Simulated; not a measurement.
**A point defect in CdTe**

The calculation used an electronic-structure code, DFT PBE, scalar-relativistic, plane waves, PAW. Settings: 420 eV cutoff, 2×2×2 k-mesh, shifted by half a step, Gaussian smearing of 0.01 eV, collinear spin in charge 0 alone.

Host crystal, relaxed:

```cif
data_structure
_symmetry_space_group_name_H-M 'P 1'
_symmetry_Int_Tables_number 1
_cell_length_a 4.6805
_cell_length_b 4.6805
_cell_length_c 4.6805
_cell_angle_alpha 60.000
_cell_angle_beta 60.000
_cell_angle_gamma 60.000
_cell_volume 72.51
loop_
_atom_site_label
_atom_site_type_symbol
_atom_site_fract_x
_atom_site_fract_y
_atom_site_fract_z
_atom_site_occupancy
Cd1 Cd 0.00000 0.00000 0.00000 1
Te1 Te 0.75000 0.75000 0.75000 1
```

Supercell of 32 atoms, rows in host cell vectors: 1 1 -3; -3 1 1; 1 1 1. Atoms relax at the host's cell from a start displaced at random by 0.06 Å near the defect, so other minima may exist. The cell is small, so energies carry finite-size errors of tenths of an eV. The host's Kohn–Sham gap is 0.58 eV. Atoms are taken from and returned to the elements' standard states. Charged cells are corrected for image charges with the computed static dielectric tensor (mean 12.6) and aligned with the host's potential at far atoms (alignment terms reach 0.01 eV; the program doubts the alignment in some charges, where it is up to 0.01 eV). No band-filling term is added, and the Fermi level counts from the host's valence band top.

Spin-orbit coupling is left out, which matters for the bands and energies of heavy elements.

The defect is a foreign atom on a Cd site at (0.000, 0.000, 0.000) of the host cell.

```tsv
charge	E_f at the valence band top (eV)	over the neutral state (eV)	moment (μB)	largest move (Å)	atoms near the site
0	1.60	0.00	0.50	0.10	4 Te at 2.77 Å
-1	1.78	0.18	0.00	0.09	4 Te at 2.78 Å
```

Among the charges computed the stable one is 0 at the valence band top, changing to -1 at 0.18 eV. In charge 0 the cell has partly filled bands: a level of the defect may be part filled, the carrier may sit in the host's bands, or levels may cross between the k points, so transitions that involve it are doubtful. Fractional moments come from partly filled bands of the small cell.

(1) Which element is it? Judge by the nearest distance in charge 0 and covalent radii.
A. O
B. Br
C. Ca
D. Au
E. Rb

## Answers

(1) D. The nearest neighbour is Te at 2.77 Å, and the summed covalent radii with Te are 2.74 Å for Au, 2.58 Å for Br, 3.14 Å for Ca, 2.04 Å for O, 3.58 Å for Rb, so Au fits best. Bonds can miss such sums by a tenth of an ångström or more.

Cost: 3 runs of about 87 core-minutes in all, on Intel Xeon Processor @ 2.70GHz (shared hosts).